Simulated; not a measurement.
Single points with r2SCAN, PAW, spin-restricted, at the geometries given.

Task: Rank them by the largest positive Bader charge, smallest first.
A.
BaBeSbF (500 eV, 8×8×4 mesh on the cell that ran, as a rule the primitive one, fermi-dirac 0.1 eV)
Space group P4/nmm:1 (No. 129). a = 4.327 Å, b = 4.327 Å, c = 9.534 Å, α = 90.00°, β = 90.00°, γ = 90.00°
| atom | site | symmetry | x | y | z |
| --- | --- | --- | --- | --- | --- |
| Ba | 2c | 4mm | 0.0000 | 0.5000 | 0.3508 |
| F | 2b | -4m2 | 0.5000 | 0.5000 | 0.5000 |
| Be | 2a | -4m2 | 0.5000 | 0.5000 | 0.0000 |
| Sb | 2c | 4mm | 0.5000 | 0.0000 | 0.1660 |
B.
BiBrO (500 eV, 7×7×3 mesh on the cell that ran, as a rule the primitive one, fermi-dirac 0.0172 eV)
Space group P4/nmm:1 (No. 129). a = 3.903 Å, b = 3.903 Å, c = 8.075 Å, α = 90.00°, β = 90.00°, γ = 90.00°
```csv
atom,site,symmetry,x,y,z
Bi,2c,4mm,0.0000,0.5000,0.1530
O,2a,-4m2,0.0000,0.0000,0.0000
Br,2c,4mm,0.0000,0.5000,0.6500
```
C.
TeP2 (500 eV, 5×3×5 mesh on the cell that ran, as a rule the primitive one, cold 0.0344 eV)
```
CELL_PARAMETERS angstrom
4.11693 0.02130 0.01276
2.01637 -8.11798 0.11702
-0.01266 0.05557 -4.08016
ATOMIC_POSITIONS crystal
P 0.71390 0.48794 0.76147
P 0.24711 0.50231 0.28203
Te 0.12320 0.75614 0.69489
Te 0.91199 0.20364 0.23092
P 0.44884 0.12598 0.75306
P 0.47830 0.87536 0.21910
```

Result: C (+0.36 e), A (+1.53 e), B (+1.88 e).

Origins: TeP2, a cell with some sites substituted; BiBrO, a database entry at a rescaled volume; BaBeSbF, a known structure type with other elements, at an estimated volume. Caveats for one or more cells: the k mesh is coarse if the cell is a metal; no spin-orbit coupling, which can shift this gap by tenths of an eV.

Cost: 3 timed runs behind this (inputs of 6 to 8 atoms) took 40 s to 2 min of wall time each, on 1 to 2 threads (processor not recorded). The program was a development build.
